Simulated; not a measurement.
ScH₃: what symmetry allows forces and stress to be

```xyz
4
Lattice="-1.6067 1.6067 2.3276 1.6067 -1.6067 2.3276 1.6067 1.6067 -2.3276" Properties=species:S:1:pos:R:3 pbc="T T T"
Sc    0.0000    0.0000   -0.0131
H     0.0000    1.6067    1.3625
H     1.6067    0.0000    1.3625
H     0.0000    0.0000    1.9433
```

These are results of DFT PBE, scalar-relativistic, plane waves, PAW, not measurements.

Settings: cutoff 420 eV, Γ-centred mesh 16×16×16 on the computed 4-atom cell, Gaussian smearing of 0.10 eV; no spin polarisation.

This distorted cell has space group I4mm, with 8 operations.

Task: Without a calculation: in which directions can each atom feel a force?

Result: A force must be left unchanged by every operation that keeps its atom in place, so it lies in the space that those operations leave fixed. Atoms that the group maps onto each other feel forces of one size.
```
atom site symmetry operations at the site equivalent to atom allowed force (Cartesian)
 Sc1            4mm                       8                   1   along (0.00, 0.00, 1.00)
  H2           2mm.                       4                   2   along (0.00, 0.00, 1.00)
  H3           2mm.                       4                   2   along (0.00, 0.00, 1.00)
  H4            4mm                       8                   4   along (0.00, 0.00, 1.00)
```

That leaves 3 independent force components of 12, tied by 1 condition that the forces sum to zero, so 2 remain. A relaxation in this cell that keeps the symmetry moves the atoms in these directions alone.

Task: And the stress tensor?

Result: It must be invariant under the point group, which leaves 2 independent components: yz, xz, xy vanish; xx = yy.

Task: Do the computed values obey this?

Result: Yes. Forces (eV/Å):
```
Sc1  0.000  0.000  1.677
H2   0.000  0.000 -1.455
H3   0.000  0.000 -1.455
H4   0.000  0.000  1.233
```

Stress (GPa, compression positive, xx yy zz yz xz xy): 21.39 21.39 18.46 0.00 0.00 0.00. The program imposes the same operations on density, forces and stress, so this confirms the analysis and is no independent test of the calculation.

Timing: the PBE single point behind this (4 atoms in its input) needed 4.1 s on one thread (processor not recorded). Command: `dft run input.yaml --threads 1 --pin off --max-ram 1331MiB --backend cpu --events-out ev --progress --plain --runs-dir out`. The program was a development build.
